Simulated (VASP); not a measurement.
# NdH2 (Fm-3m) in VASP: reference runs

Aim: a first look at NdH2 with PBE, on the cell as given and on a disturbed one.

Program: VASP 6.6.1. These are calculated values, not measurements. Logs are shortened: lines on timing, memory, paths and dates and some standing lists are left out, and cuts for length are marked.

## 1. The crystal as given

Symmetry: Fm-3m, No. 225, cubic system. Conventional cell: a = 5.470 Å, b = 5.470 Å, c = 5.470 Å, α = 90.00°, β = 90.00°, γ = 90.00°. Nd (site symmetry m-3m) is surrounded by 8 H at 2.37 Å. H (site symmetry -43m) has 4 Nd at 2.37 Å as nearest neighbours.

## 2. Single point, PBE, collinear spin, ferromagnetic start

INCAR reads:

```
PREC = Accurate
ENCUT = 520
EDIFF = 1E-7
ISMEAR = -1
SIGMA = 0.05
LREAL = False
LASPH = True
NELM = 100
ALGO = Normal
ISIF = 2
LWAVE = False
LCHARG = False
ISPIN = 2
MAGMOM = 3 0 0
LORBIT = 11
LMAXMIX = 6
GGA = PE
NBANDS = 19
```

KPOINTS reads:

```
Automatic mesh
0
Gamma
  8 8 8
```

POSCAR reads:

```
NdH2
1.0
    0.0000000000      2.7350000000      2.7350000000
    2.7350000000      0.0000000000      2.7350000000
    2.7350000000      2.7350000000      0.0000000000
Nd H
1 2
Direct
    0.0000000000      0.0000000000      0.0000000000
    0.7500000000      0.7500000000      0.7500000000
    0.2500000000      0.2500000000      0.2500000000
```

Potentials or basis: VASP PAW PBE potentials, release 64 (Nd, H).

The run is started by

```sh
$ cat potpaw_PBE.64/Nd/POTCAR potpaw_PBE.64/H/POTCAR > POTCAR
$ mpirun -np 1 vasp_std > vasp.out
```

OUTCAR:

```text
PREC = Accurate
   ENCUT = 520
   EDIFF = 1E-7
   ISMEAR = -1
   LREAL = False
   LASPH = True
   NELM = 100
   ISIF = 2
   ISPIN = 2
   LORBIT = 11
   GGA = PE

 ion  position               nearest neighbor table
   1  0.000  0.000  0.000-
   2  0.750  0.750  0.750-
   3  0.250  0.250  0.250-

  LATTYP: Found a face centered cubic cell.
 ALAT       =     5.4700000000

  Lattice vectors:

 A1 = (   0.0000000000,   2.7350000000,   2.7350000000)
 A2 = (   2.7350000000,   0.0000000000,   2.7350000000)
 A3 = (   2.7350000000,   2.7350000000,   0.0000000000)

Analysis of symmetry for initial positions (statically):
=====================================================================
 Subroutine PRICEL returns:
 Original cell was already a primitive cell.

 Routine SETGRP: Setting up the symmetry group for a
 face centered cubic supercell.

 Subroutine GETGRP returns: Found 48 space group operations
 (whereof 48 operations were pure point group operations)
 out of a pool of 48 trial point group operations.

The static configuration has the point symmetry O_h .

Analysis of symmetry for dynamics (positions and initial velocities):
=====================================================================
 Subroutine PRICEL returns:
 Original cell was already a primitive cell.

 Routine SETGRP: Setting up the symmetry group for a
 face centered cubic supercell.

 Subroutine GETGRP returns: Found 48 space group operations
 (whereof 48 operations were pure point group operations)
 out of a pool of 48 trial point group operations.

The dynamic configuration has the point symmetry O_h .

Analysis of structural, dynamic, and magnetic symmetry:
=====================================================================
 Subroutine PRICEL returns:
 Original cell was already a primitive cell.

 Routine SETGRP: Setting up the symmetry group for a
 face centered cubic supercell.

 Subroutine GETGRP returns: Found 48 space group operations
 (whereof 48 operations were pure point group operations)
 out of a pool of 48 trial point group operations.

The overall configuration has the point symmetry O_h .

 Subroutine INISYM returns: Found 48 space group operations
 (whereof 48 operations are pure point group operations),
 and found     1 'primitive' translations

----------------------------------------------------------------------------------------

                                     Primitive cell

  volume of cell :      40.9168

  direct lattice vectors                    reciprocal lattice vectors
     0.000000000  2.735000000  2.735000000    -0.182815356  0.182815356  0.182815356
     2.735000000  0.000000000  2.735000000     0.182815356 -0.182815356  0.182815356
     2.735000000  2.735000000  0.000000000     0.182815356  0.182815356 -0.182815356

  length of vectors
     3.867874093  3.867874093  3.867874093     0.316645486  0.316645486  0.316645486

  position of ions in fractional coordinates (direct lattice)
     0.000000000  0.000000000  0.000000000
     0.750000000  0.750000000  0.750000000
     0.250000000  0.250000000  0.250000000

  ion indices of the primitive-cell ions
   primitive index   ion index
                 1           1
                 2           2
                 3           3

----------------------------------------------------------------------------------------

 KPOINTS: Automatic mesh

Automatic generation of k-mesh.
 Grid dimensions read from file:
 generate k-points for:    8    8    8

 Generating k-lattice:

  Cartesian coordinates                     Fractional coordinates (reciprocal lattice)
    -0.022851920  0.022851920  0.022851920     0.125000000  0.000000000  0.000000000
     0.022851920 -0.022851920  0.022851920     0.000000000  0.125000000  0.000000000
     0.022851920  0.022851920 -0.022851920     0.000000000  0.000000000  0.125000000

  Length of vectors
     0.039580686  0.039580686  0.039580686

  Shift w.r.t. Gamma in fractional coordinates (k-lattice)
     0.000000000  0.000000000  0.000000000

 Subroutine IBZKPT returns following result:
 ===========================================

 Found     29 irreducible k-points:

 Following reciprocal coordinates:
            Coordinates               Weight
  0.000000  0.000000  0.000000      1.000000
  0.125000  0.000000  0.000000      8.000000
  0.250000  0.000000  0.000000      8.000000
  0.375000  0.000000  0.000000      8.000000
  0.500000  0.000000  0.000000      4.000000
  0.125000  0.125000  0.000000      6.000000
[... 21 lines left out ...]
 -0.375000  0.500000  0.125000     12.000000
 -0.250000  0.500000  0.250000      6.000000
   k-points           NKPTS =     29   k-points in BZ     NKDIM =     29   number of bands    NBANDS=     19
   number of dos      NEDOS =    301   number of ions     NIONS =      3
   total plane-waves  NPLWV =  27000
   dimension x,y,z NGX =    30 NGY =   30 NGZ =   30
   dimension x,y,z NGXF=    60 NGYF=   60 NGZF=   60
   ions per type =               1   2
   NGX,Y,Z   is equivalent  to a cutoff of  12.89, 12.89, 12.89 a.u.
   NGXF,Y,Z  is equivalent  to a cutoff of  25.79, 25.79, 25.79 a.u.
 SYSTEM =  unknown system
   PREC   = accura    normal or accurate (medium, high low for compatibility)
   ISTART =      0    job   : 0-new  1-cont  2-samecut
   ICHARG =      2    charge: 1-file 2-atom 10-const
   ISPIN  =      2    spin polarized calculation?
   LNONCOLLINEAR =      F non collinear calculations
   LSORBIT =      F    spin-orbit coupling
   LASPH  =      T    aspherical Exc in radial PAW
   ENCUT  =  520.0 eV  38.22 Ry    6.18 a.u.   7.19  7.19  7.19*2*pi/ulx,y,z
   NELM   =    100;   NELMIN=  2; NELMDL= -5     # of ELM steps
   EDIFF  = 0.1E-06   stopping-criterion for ELM
   LREAL  =      F    real-space projection
   EDIFFG = 0.1E-05   stopping-criterion for IOM
   NSW    =      0    number of steps for IOM
   IBRION =     -1    ionic relax: 0-MD 1-quasi-New 2-CG
   NFREE  =      0    steps in history (QN), initial steepest desc. (CG)
   ISIF   =      2    stress and relaxation
   ISYM   =      2    0-nonsym 1-usesym 2-fastsym
   POTIM  = 0.5000    time-step for ionic-motion
   TEBEG  =    0.0;   TEEND  =   0.0 temperature during run
   PSTRESS=    0.0 pullay stress
   NELECT =      16.0000    total number of electrons
   NUPDOWN=      -1.0000    fix difference up-down
   EMIN   =  10.00;   EMAX   =-10.00  energy-range for DOS
   EFERMI =   0.00;   METHOD = LEGACY
   ISMEAR =    -1;   SIGMA  =   0.05  broadening in eV -4-tet -1-fermi 0-gaus
   EFERMI_NEDOS =   21; number of points for ismear=-14 and -15
   IALGO  =     38    algorithm
   IMIX   =      4    mixing-type and parameters
     AMIX     =   0.40;   BMIX     =  1.00
     AMIX_MAG =   1.60;   BMIX_MAG =  1.00
  volume/ion in A,a.u.               =      13.64        92.04
  Fermi-wavevector in a.u.,A,eV,Ry     =   1.197147  2.262280 19.499340  1.433161
  Thomas-Fermi vector in A             =   2.333069
   LORBIT       =     11    0 simple, 1 ext, 2 COOP (PROOUT), +10 PAW based schemes
   GGA     = PE    functional components
   LHFCALC =     F    Hartree Fock is set to
   AEXX    =    0.0000 exact exchange contribution
   IVDW    =     0    specifies the selected vdW correction
   LEPSILON=     F    determine dielectric tensor
   LRPA    =     F    only Hartree local field effects (RPA)
 spin polarized calculation
  energy-cutoff  :      520.00
  volume of cell :       40.92
 maximum number of plane-waves:      1124
 NGX is ok and might be reduce to    30
   NGX = 15   NGY = 15   NGZ = 15

 number of electron      15.9999997 magnetization       3.7879874

 Free energy of the ion-electron system (eV)
  ---------------------------------------------------
  ext. energy  EPLUGINS =         0.00000000
  ---------------------------------------------------
  free energy    TOTEN  =       -15.25152550 eV

  energy without entropy =      -15.23868242  energy(sigma->0) =      -15.24510396

 E-fermi :   3.9023     XC(G=0):  -9.7877

 val. band max:        3.9001812808   @ k =   0.3750   0.0000   0.0000
 cond. band min:       3.9089078857   @ k =   0.5000   0.0000   0.0000
 fundamental gap:      0.0087266048
 Fermi energy:         3.9022657382

 spin component 1

 k-point     1 :       0.0000    0.0000    0.0000
  band No.  band energies     occupation
      1     -33.3713      1.00000
      2     -14.2321      1.00000
      3     -14.2321      1.00000
      4     -14.2321      1.00000
      5      -2.9711      1.00000
      6       1.7918      1.00000
[... 11 lines left out ...]
     18       7.5874      0.00000
     19      11.8290      0.00000

 k-point     2 :       0.1250    0.0000    0.0000
  band No.  band energies     occupation
      1     -33.3605      1.00000
      2     -14.3646      1.00000
      3     -14.2467      1.00000
      4     -14.2467      1.00000
      5      -2.6310      1.00000
      6       1.3397      1.00000
[... 11 lines left out ...]
     18       7.4215      0.00000
     19      11.1027      0.00000

 k-point     3 :       0.2500    0.0000    0.0000
  band No.  band energies     occupation
      1     -33.3340      1.00000
      2     -14.6657      1.00000
      3     -14.2813      1.00000
      4     -14.2813      1.00000
      5      -1.8698      1.00000
      6       0.7369      1.00000
[... 543 lines left out ...]
  band No.  band energies     occupation
      1     -33.2713      1.00000
      2     -14.9645      1.00000
      3     -14.5804      1.00000
      4     -14.5012      1.00000
      5      -0.5266      1.00000
      6       0.8419      1.00000
[... 11 lines left out ...]
     18      10.8363      0.00000
     19      11.0070      0.00000

 k-point    29 :      -0.2500    0.5000    0.2500
  band No.  band energies     occupation
      1     -33.2713      1.00000
      2     -14.7777      1.00000
      3     -14.7777      1.00000
      4     -14.5071      1.00000
      5       0.1432      1.00000
      6       0.1432      1.00000
[... 11 lines left out ...]
     18      10.3475      0.00000
     19      11.0705      0.00000
 Fermi energy:         3.9022657382

 spin component 2

 k-point     1 :       0.0000    0.0000    0.0000
  band No.  band energies     occupation
      1     -31.8302      1.00000
      2     -13.0173      1.00000
      3     -13.0173      1.00000
      4     -13.0173      1.00000
      5      -2.5461      1.00000
      6       1.9338      1.00000
[... 11 lines left out ...]
     18       8.4419      0.00000
     19      12.9831      0.00000

 k-point     2 :       0.1250    0.0000    0.0000
  band No.  band energies     occupation
      1     -31.8179      1.00000
      2     -13.1659      1.00000
      3     -13.0333      1.00000
      4     -13.0333      1.00000
      5      -2.2061      1.00000
      6       1.4798      1.00000
[... 11 lines left out ...]
     18       8.3055      0.00000
     19      12.2649      0.00000

 k-point     3 :       0.2500    0.0000    0.0000
  band No.  band energies     occupation
      1     -31.7881      1.00000
      2     -13.5006      1.00000
      3     -13.0712      1.00000
      4     -13.0712      1.00000
      5      -1.4813      1.00000
      6       0.9099      1.00000
[... 544 lines left out ...]
      1     -31.7176      1.00000
      2     -13.8389      1.00000
      3     -13.4011      1.00000
      4     -13.3091      1.00000
      5      -0.3520      1.00000
      6       1.0950      1.00000
[... 11 lines left out ...]
     18      11.7340      0.00000
     19      11.9015      0.00000

 k-point    29 :      -0.2500    0.5000    0.2500
  band No.  band energies     occupation
      1     -31.7175      1.00000
      2     -13.6272      1.00000
      3     -13.6271      1.00000
      4     -13.3154      1.00000
      5       0.3574      1.00000
      6       0.3574      1.00000
[... 11 lines left out ...]
     18      11.1565      0.00000
     19      11.9443      0.00000

------------------------ aborting loop because EDIFF is reached ----------------------------------------

  FORCE on cell =-STRESS in cart. coord.  units (eV):
  Direction    XX          YY          ZZ          XY          YZ          ZX
  --------------------------------------------------------------------------------------
  -------------------------------------------------------------------------------------
  Total        0.3531029      0.3531029      0.3531029      0.0000000      0.0000000     -0.0000000
  in kB       13.8264259     13.8264259     13.8264259      0.0000000      0.0000000     -0.0000000
  external PRESSURE =      13.8264259 kB  Pullay stress =       0.0000000 kB

 VOLUME and BASIS-vectors are now :
 -----------------------------------------------------------------------------
  energy-cutoff  :      520.00
  volume of cell :       40.92
      direct lattice vectors                 reciprocal lattice vectors
     0.000000000  2.735000000  2.735000000    -0.182815356  0.182815356  0.182815356
     2.735000000  0.000000000  2.735000000     0.182815356 -0.182815356  0.182815356
     2.735000000  2.735000000  0.000000000     0.182815356  0.182815356 -0.182815356

 POSITION                                       TOTAL-FORCE (eV/Angst)
 -----------------------------------------------------------------------------------
      0.00000      0.00000      0.00000         0.000000     -0.000000      0.000000
      4.10250      4.10250      4.10250         0.000000      0.000000      0.000000
      1.36750      1.36750      1.36750        -0.000000     -0.000000     -0.000000
 -----------------------------------------------------------------------------------
    total drift:                                0.000000     -0.000000     -0.000000

  FREE ENERGIE OF THE ION-ELECTRON SYSTEM (eV)
  ---------------------------------------------------
  free  energy   TOTEN  =       -15.2515254962 eV

  energy  without entropy=      -15.2386824175  energy(sigma->0) =      -15.24510396

 total charge

# of ion       s       p       d       f       tot
--------------------------------------------------
    1        1.988   5.454   0.445   3.242  11.128
    2        0.552   0.005   0.000   0.000   0.557
    3        0.552   0.005   0.000   0.000   0.557
--------------------------------------------------
tot          3.092   5.463   0.445   3.242  12.242

 magnetization (x)

# of ion       s       p       d       f       tot
--------------------------------------------------
    1       -0.012  -0.107   0.124   3.169   3.174
    2       -0.018   0.002   0.000   0.000  -0.016
    3       -0.018   0.002   0.000   0.000  -0.016
--------------------------------------------------
tot         -0.049  -0.104   0.124   3.169   3.141
```

Wall time 48 s (1 thread of AMD EPYC 9R45 (Zen 5), shared host); peak memory 0.19 GiB.

What came out:

| Property | Result |
| --- | --- |
| Free energy | -15.2515 eV |
| Pressure | 1.4 GPa |
| Band gap on the k mesh | none (metal or under the smearing width) |
| Net moment | 3.79 μB per cell |
| Site moments | Nd +3.17; H -0.02 μB |
| Valence electrons inside the program's atomic spheres | Nd 11.13; H 0.56 |

Caveat: the magnetic or orbital state may not be the lowest; spin-orbit coupling is left out, which moves the levels of the heavy elements; without U or exact exchange the f levels are misplaced, which can close gaps and shift moments and volumes.

## 3. Single point, PBE, collinear spin, ferromagnetic start (atoms moved at random, drawn with an rms of 0.05 Å)

INCAR reads:

```
PREC = Accurate
ENCUT = 520
EDIFF = 1E-7
ISMEAR = -1
SIGMA = 0.05
LREAL = F
LASPH = T
NELM = 150
ALGO = Normal
ISIF = 2
LWAVE = F
LCHARG = T
ISPIN = 2
MAGMOM = 3 0 0
LORBIT = 11
LMAXMIX = 6
GGA = PE
LELF = T
LVHAR = T
NBANDS = 19
```

KPOINTS is that of step 2.

POSCAR reads:

```
NdH2
1.0
    0.0000000000      2.7350000000      2.7350000000
    2.7350000000      0.0000000000      2.7350000000
    2.7350000000      2.7350000000      0.0000000000
Nd H
1 2
Direct
    0.0010110000      0.0003240000     -0.0021020000
    0.7335890000      0.7511790000      0.7648290000
    0.2481340000      0.2729820000      0.2428240000
```

Potentials or basis: VASP PAW PBE potentials, release 64 (Nd, H).

The run is started by

```sh
$ cat potpaw_PBE.64/Nd/POTCAR potpaw_PBE.64/H/POTCAR > POTCAR
$ mpirun -np 1 vasp_std > vasp.out
```

It took 6.2 min on 1 thread of AMD EPYC 9R45 (Zen 5), shared host; peak memory 0.43 GiB.

The run converged. Its results:

```
Free energy                                           : -15.2354 eV
Pressure                                              : 1.6 GPa
Largest force                                         : 0.277 eV/Å
Band gap on the k mesh                                : none (metal or under the smearing width)
Net moment                                            : 3.79 μB per cell
Site moments                                          : Nd +3.17; H -0.02 μB
Valence electrons inside the program's atomic spheres : Nd 11.13; H 0.56
```

Forces in eV/Å, atoms in the order of the input:
```
Nd   0.258 -0.096  0.030
H   -0.125  0.009  0.170
H   -0.133  0.087 -0.200
```

Stress tensor (GPa, compression positive):
```
 1.54 -1.31  0.28
-1.31  1.59 -0.02
 0.28 -0.02  1.53
```

Levels at points of the mesh, in eV from the Fermi level:
Spin up:
```csv
k point,band 6,band 7,band 8,band 9,band 10,band 11,band 12,band 13,band 14,band 15
"(0.00, 0.00, 0.00)",-2.12,-0.39,-0.39,-0.38,0.15,0.15,0.15,1.21,1.24,1.26
"(0.50, 0.00, 0.00)",-2.76,-0.60,-0.59,-0.38,0.01,0.33,0.33,0.80,1.23,1.25
"(0.00, 0.50, 0.00)",-2.78,-0.60,-0.59,-0.38,0.01,0.33,0.34,0.79,1.23,1.25
"(0.00, 0.00, 0.50)",-2.70,-0.60,-0.59,-0.38,0.01,0.33,0.33,0.82,1.21,1.23
"(0.50, 0.50, 0.50)",-2.71,-0.60,-0.59,-0.38,0.01,0.33,0.33,0.81,1.21,1.24
"(0.50, 0.50, 0.00)",-2.75,-1.84,-0.59,-0.58,-0.58,0.31,0.32,0.55,0.73,5.31
"(0.00, 0.50, 0.50)",-2.79,-1.82,-0.58,-0.58,-0.58,0.32,0.32,0.55,0.73,5.32
"(0.50, 0.00, 0.50)",-2.76,-1.84,-0.58,-0.58,-0.58,0.32,0.32,0.55,0.73,5.32
```
Spin down:
| k point | band 4 | band 5 | band 6 | band 7 | band 8 | band 9 |
| --- | --- | --- | --- | --- | --- | --- |
| (0.00, 0.00, 0.00) | -16.92 | -6.45 | -1.97 | 1.79 | 1.80 | 1.80 |
| (0.50, 0.00, 0.00) | -17.03 | -5.02 | -2.47 | 1.63 | 1.98 | 2.00 |
| (0.00, 0.50, 0.00) | -17.03 | -5.00 | -2.48 | 1.63 | 1.98 | 2.00 |
| (0.00, 0.00, 0.50) | -17.02 | -5.15 | -2.41 | 1.63 | 1.95 | 1.99 |
| (0.50, 0.50, 0.50) | -17.02 | -5.12 | -2.43 | 1.63 | 1.95 | 2.00 |
| (0.50, 0.50, 0.00) | -17.20 | -4.55 | -2.48 | -0.82 | 1.99 | 2.01 |
| (0.00, 0.50, 0.50) | -17.20 | -4.54 | -2.51 | -0.81 | 1.99 | 2.01 |
| (0.50, 0.00, 0.50) | -17.21 | -4.53 | -2.49 | -0.83 | 1.99 | 2.01 |

Caveat: the magnetic or orbital state may not be the lowest; spin-orbit coupling is left out, which moves the levels of the heavy elements; without U or exact exchange the f levels are misplaced, which can close gaps and shift moments and volumes.
